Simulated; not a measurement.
**Compressing SrHg**

These are results of an electronic-structure code, DFT PBE, scalar-relativistic, plane waves, PAW, not measurements. Run with 420 eV cutoff, 10×10×10 k-mesh, Gaussian smearing of 0.10 eV, no spin polarisation.

Starting point, cell and atoms relaxed:

```
Sr Hg
1.0
     4.01614    0.00000    0.00000
     0.00000    4.01614    0.00000
     0.00000    0.00000    4.01614
Sr Hg
1 1
Direct
  0.50000 0.50000 0.50000
  0.00000 0.00000 0.00000
```

Cell and atoms are relaxed at each pressure within the symmetry of the start, at zero temperature, so transitions that lower the symmetry aren't seen. The k-mesh given is that at zero pressure and may differ at others. a, b and c are the lengths of the cell vectors above.

Spin–orbit coupling is left out, which can shift energies with elements as heavy as these.

Pressures computed: -3, 3, 8, 15, 30, 60 GPa.

**Question.** At which pressure does the cell have a = 3.324, b = 3.324 and c = 3.324 Å?

**Answer.** About 60 GPa, where V/V0 = 0.567.

Run times: 7 of the runs behind this (inputs of 2 atoms) took 18 to 24 s of wall time each (median 22 s), on one thread (processor not recorded). Of these: PBE cell relaxation, 19 s. The program was a development build.
